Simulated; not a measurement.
# Ta3Sb: pressure against volume

A database entry relaxed whole under r2SCAN (Pm-3n):

```
Ta Sb
1.0
     5.27044    0.00000    0.00000
     0.00000    5.27044    0.00000
     0.00000    0.00000    5.27044
Ta Sb
6 2
Direct
  0.25000 0.00000 0.50000
  0.50000 0.75000 0.00000
  0.75000 0.00000 0.50000
  0.50000 0.25000 0.00000
  0.00000 0.50000 0.75000
  0.00000 0.50000 0.25000
  0.00000 0.00000 0.00000
  0.50000 0.50000 0.50000
```

The cell was scaled uniformly, its shape held, and the atoms relaxed at each volume with plane-wave PAW DFT (r2SCAN, 500 eV, 7×7×7 Γ-centred mesh, fermi-dirac occupations of width 0.100 eV; no spin, no spin-orbit coupling). One row is withheld.

| volume (Å³/atom) | energy over the lowest (meV/atom) | pressure (GPa) |
| --- | --- | --- |
| 17.202 | 45.2 | 14.05 |
| 17.568 | 19.3 | 8.88 |
| 17.934 | ? | ? |
| 18.300 | 0.0 | 0.03 |
| 18.666 | 4.5 | -3.74 |
| 19.032 | 17.2 | -7.14 |
| 19.398 | 37.2 | -10.19 |

**Question.** Fit the pressures of the other rows to the third-order Birch-Murnaghan form.

**Answer.** With f = [(V₀/V)^(2/3) − 1]/2 and P = 3B₀f(1 + 2f)^(5/2)[1 + 3(B₀′ − 4)f/2], least squares gives V₀ = 18.30 Å³ an atom, B₀ = 198 GPa and B₀′ = 4.2; the rows miss the fit by less than 0.01 GPa. The slope of the energies differs from these pressures by 0.09 GPa, since they are taken to zero smearing while pressures follow the free energy.

**Question.** What does the withheld row hold?

**Answer.** The fit gives 4.22 GPa at 17.934 Å³; the run gave 4.23 GPa and 4.6 meV an atom.

Caveats: the shape of the cell was held; 0 K, fixed nuclei; the symmetry was kept, and this need not be the phase that is stable at 0 K; one mesh for all volumes; pressure is positive in compression.

Timing: 8 timed runs behind this (inputs of 8 atoms) needed 24 to 43 s of wall time each (median 25 s), on 2 threads of Intel Xeon Platinum 8488C (Sapphire Rapids). Launch command: `dft run input.yaml --threads 2 --pin off --max-ram 5632MiB --backend cpu --events-out ev --progress --plain --runs-dir out`. The hosts were shared, and the program was a development build.
